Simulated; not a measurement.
Wanted: the native input for a run.

```yaml
Task: band structure
Functional: r2SCAN
Potentials_or_basis: all-electron LAPW, scalar-relativistic
Cutoff: 339 eV (chosen from the basis error)
Basis_error_allowed: 0.001 eV/atom
k_mesh: 12 × 12 × 7
Occupations: fermi-dirac, width 0.05 eV
Spin: collinear spin, ferromagnetic start
Starting_moments: "[3.0, 3.0] μB"
```

Crystal: Fe.

```xyz
2
Lattice="2.4342 0.0000 0.0000 -1.2171 2.1080 0.0000 0.0000 0.0000 3.8419" Properties=species:S:1:pos:R:3 pbc="T T T"
Fe    1.2171    0.7027    2.8815
Fe    0.0000    1.4054    0.9605
```

This isn't the form of Fe at room conditions, which is bcc.

These files were run (other wordings do the same):

input.yaml

```yaml
crystal:
  lattice:
    - [2.4341575853, 0.0, 0.0]
    - [-1.2170787927, 2.1080423057, 0.0]
    - [0.0, 0.0, 3.84193447]
  atoms:
    - { symbol: Fe, position: [0.6666666667, 0.3333333333, 0.75], spin: 3.0 }
    - { symbol: Fe, position: [0.3333333333, 0.6666666667, 0.25], spin: 3.0 }
kpoints:
  mp_grid: { grid: [12, 12, 7] }
  band_path:
    path:
      - [0.0, 0.0, 0.0]
      - [0.5, 0.0, 0.0]
      - [0.3333333333, 0.3333333333, 0.0]
      - [0.0, 0.0, 0.0]
      - [0.0, 0.0, 0.5]
      - [0.5, 0.0, 0.5]
      - [0.3333333333, 0.3333333333, 0.5]
      - [0.0, 0.0, 0.5]
    npoints: 6
scf:
  occupations: { method: fermi_dirac, width: 0.05 }
hamiltonian:
  xc: r2scan
  pseudopotentials: { kind: all_electron, lapw: { basis_error: 0.001 } }
magnetization:
  spin_polarized: true
output:
  forces: true
  stress: true
  eigenvalues: true
```

Potentials or basis: all-electron LAPW, scalar-relativistic.

Command:

```bash
$ dft run input.yaml --threads 2 --pin off --max-ram 6144MiB --backend cpu --events-out ev --progress --plain --runs-dir out
```

It gave:

```yaml
Pressure: 56.8 GPa
Band_gap_along_the_path: none (metal or under the smearing width)
Net_moment: 5.17 μB per cell
Absolute_moment: 5.49 μB per cell
Site_moments: Fe +2.65 μB
```

Caveat: the pressure on the cell as given is tens of GPa.

Wall time 56 s on 2 threads of Arm Neoverse V2, on a shared host, peak memory 0.83 GiB.
